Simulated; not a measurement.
# What moves the field gradients of ZrO2?

Cell of run 1: a measured structure from the Crystallography Open Database (COD), atoms as given.

```cif
data_ZrO2
_symmetry_space_group_name_H-M 'P2_1/c'
_symmetry_Int_Tables_number 14
_cell_length_a 5.1054
_cell_length_b 5.2083
_cell_length_c 5.2539
_cell_angle_alpha 90.000
_cell_angle_beta 98.868
_cell_angle_gamma 90.000
loop_
_atom_site_label
_atom_site_type_symbol
_atom_site_symmetry_multiplicity
_atom_site_Wyckoff_symbol
_atom_site_fract_x
_atom_site_fract_y
_atom_site_fract_z
Zr Zr 4 e 0.2774 0.0386 0.2106
O5 O 4 e 0.0764 0.3453 0.3318
O9 O 4 e 0.4469 0.7587 0.4852
```

One atom of each set is listed.

Relaxed positions (PBE, cell held):

Zr (0.2771, 0.0411, 0.2099)
O5 (0.0782, 0.3511, 0.3287)
O9 (0.4461, 0.7593, 0.4826)

All runs are DFT with the program (plane waves and PAW, scalar-relativistic unless spin–orbit coupling is named, Γ-centred meshes, Fermi–Dirac smearing where given) in this cell.

Run 1: PBE, gradients read without the response of the cores, atoms as given; 420 eV, 5×5×5 k-points, smearing 0.02 eV.
Run 2: PBE, gradients read without the response of the cores, atoms relaxed; 420 eV, 5×5×5 k-points, smearing 0.02 eV.
Run 3: r2SCAN, gradients read without the response of the cores, at the relaxed atoms; 500 eV, 5×5×5 k-points, smearing 0.02 eV.

| run | Zr V_zz (η) | O5 V_zz (η) | O9 V_zz (η) |
| --- | --- | --- | --- |
| 1 | 6.36 (0.31) | 1.23 (0.80) | -1.05 (0.99) |
| 2 | 6.31 (0.24) | 1.28 (0.91) | -1.19 (0.90) |
| 3 | ? | ? | ? |

V_zz in 10²¹ V/m².

**Question.** Estimate the row of run 3.

**Answer.** Zr: 6.35 (0.23); O5: 1.26 (0.99); O9: -1.26 (0.86). It lies nearest to run 2, from whose tensors on these sites it differs by 0.10 at most (largest principal value of the difference, on O9). Taken one at a time, the positions of the atoms (as given or relaxed) move the tensors on these sites by up to 0.98 (largest principal value of the change, on Zr), the functional (r2SCAN with its higher cutoff) by 0.10 (O9).

Without spin–orbit coupling (the program notes it for Zr) the gradients can shift by some per cent, and by up to a factor of two, as the program warns. The cell isn't the equilibrium one in runs 1, 2 (calculated pressure 8, 8 GPa), and the entry's cell may itself be off.

Time and hardware: 3 timed runs behind this (inputs of 12 atoms) took 12 to 37 s of wall time each, on one thread of AMD EPYC 9R14 (Zen 4). Launch command: `dft run input.yaml --threads 1 --pin off --max-ram 3072MiB --backend cpu --events-out ev --progress --plain --runs-dir out`. The hosts were shared, and the program was a development build.
